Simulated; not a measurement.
# Mn5Ge3 (P6_3/mcm): magnetic orders compared

One table from this session's results is given with a row withheld; the runs are named, their logs left out.

Method: DFT r²SCAN, scalar-relativistic, plane waves, PAW.

## The starting structure

Symmetry: P6_3/mcm, No. 193, hexagonal system. The conventional cell has a = 7.192 Å, b = 7.192 Å, c = 5.003 Å, α = 90.00°, β = 90.00°, γ = 120.00°. Around Mn (site symmetry m2m) lie 5 Ge at 2.48 to 2.73 Å. Around Mn (site symmetry 32) lie 2 Mn at 2.50 Å and 6 Ge at 2.54 Å. Around Ge (site symmetry m2m) lie 9 Mn at 2.48 to 2.73 Å.

As a file:

```xyz
16
Lattice="7.1918 0.0000 0.0000 -3.5959 6.2283 0.0000 0.0000 0.0000 5.0027" Properties=species:S:1:pos:R:3 pbc="T T T"
Mn    0.8680    1.5033    3.7521
Mn   -2.7279    4.7249    3.7521
Mn    5.4559    0.0000    3.7521
Mn    1.7359    0.0000    1.2507
Mn    0.0000    4.1522    0.0000
Mn    2.7279    4.7249    1.2507
Mn    3.5959    2.0761    0.0000
Mn   -0.8680    1.5033    1.2507
Mn    0.0000    4.1522    2.5014
Mn    3.5959    2.0761    2.5014
Ge    4.3521    0.0000    1.2507
Ge    2.1760    3.7690    3.7521
Ge   -2.1760    3.7690    1.2507
Ge   -1.4199    2.4593    3.7521
Ge    1.4199    2.4593    1.2507
Ge    2.8397    0.0000    3.7521
```

This cell comes from an earlier session at r²SCAN: 14.005 Å³/atom at 0.02 GPa, on a 6×6×8 mesh.

Set-up of the first run:

File input.yaml:

```yaml
crystal:
  lattice:
    - [7.191791013, 0.0, 0.0]
    - [-3.5958955065, 6.228273716, 0.0]
    - [0.0, 0.0, 5.0027356174]
  atoms:
    - { symbol: Mn, position: [0.2413747724, 0.2413747724, 0.75], spin: 3.5 }
    - { symbol: Mn, position: [0.0, 0.7586252276, 0.75], spin: 3.5 }
    - { symbol: Mn, position: [0.7586252276, 0.0, 0.75], spin: 3.5 }
    - { symbol: Mn, position: [0.2413747724, 0.0, 0.25], spin: 3.5 }
    - { symbol: Mn, position: [0.3333333333, 0.6666666667, 0.0], spin: 3.5 }
    - { symbol: Mn, position: [0.7586252276, 0.7586252276, 0.25], spin: 3.5 }
    - { symbol: Mn, position: [0.6666666667, 0.3333333333, 0.0], spin: -3.5 }
    - { symbol: Mn, position: [0.0, 0.2413747724, 0.25], spin: 3.5 }
    - { symbol: Mn, position: [0.3333333333, 0.6666666667, 0.5], spin: 3.5 }
    - { symbol: Mn, position: [0.6666666667, 0.3333333333, 0.5], spin: 3.5 }
    - { symbol: Ge, position: [0.6051425116, 0.0, 0.25] }
    - { symbol: Ge, position: [0.6051425116, 0.6051425116, 0.75] }
    - { symbol: Ge, position: [0.0, 0.6051425116, 0.25] }
    - { symbol: Ge, position: [0.0, 0.3948574884, 0.75] }
    - { symbol: Ge, position: [0.3948574884, 0.3948574884, 0.25] }
    - { symbol: Ge, position: [0.3948574884, 0.0, 0.75] }
basis:
  ecutwfc: 500
  ecutrho_ratio: 4
kpoints:
  mp_grid: { grid: [6, 6, 8] }
hamiltonian:
  xc: r2scan
scf:
  occupations: { method: gaussian, width: 0.05 }
  lower_state_search: "off"
output:
  forces: true
  stress: true
  eigenvalues: true
  populations: true
magnetization:
  spin_polarized: true
```

Launch:

```
> dft run input.yaml --threads 8 --pin off --max-ram 22528MiB --backend cpu --events-out ev --progress --plain --runs-dir out
```

Among the steps run: Ferrimagnetic, in the cell as typed; Antiferromagnetic, in the cell as typed; No spin polarisation.

One of the session's tables, all rows but one given; the rest of the session is left out.

```
                                  order  above the lowest (meV/atom)  largest moment (μB)  pressure (GPa)
                          ferromagnetic                          0.0                 3.45             0.0
    ferrimagnetic, in the cell as typed                            ?                    ?               ?
antiferromagnetic, in the cell as typed                         74.1                 3.53             3.9
                   no spin polarisation                        765.6                 0.00           -24.8
```

Estimate the missing values for ferrimagnetic, in the cell as typed.

**Answer.** above the lowest (meV/atom): 25.9; largest moment (μB): 3.51; pressure (GPa): 0.8. In the column «above the lowest (meV/atom)» it lies between ferromagnetic (0.0) and antiferromagnetic, in the cell as typed (74.1).

The first row is the run of the earlier session that started with parallel moments (-4053.7834 eV/atom).

Limits of these values: Only these orders were tried, at zero temperature; the one found in experiment may not be among them. Warnings in the runs' records: stability check not made.

Wall-clock times with 16 atoms in the input, where recorded: r2SCAN single point (3 runs), 20 s to 3.6 min each; r2SCAN fixed-volume relaxation, 3.7 min. They ran on 8 threads of AMD EPYC 7R43 (Zen 3). The times give a sense of scale, and aren't a controlled comparison. The hosts were shared, and the program was a development build.
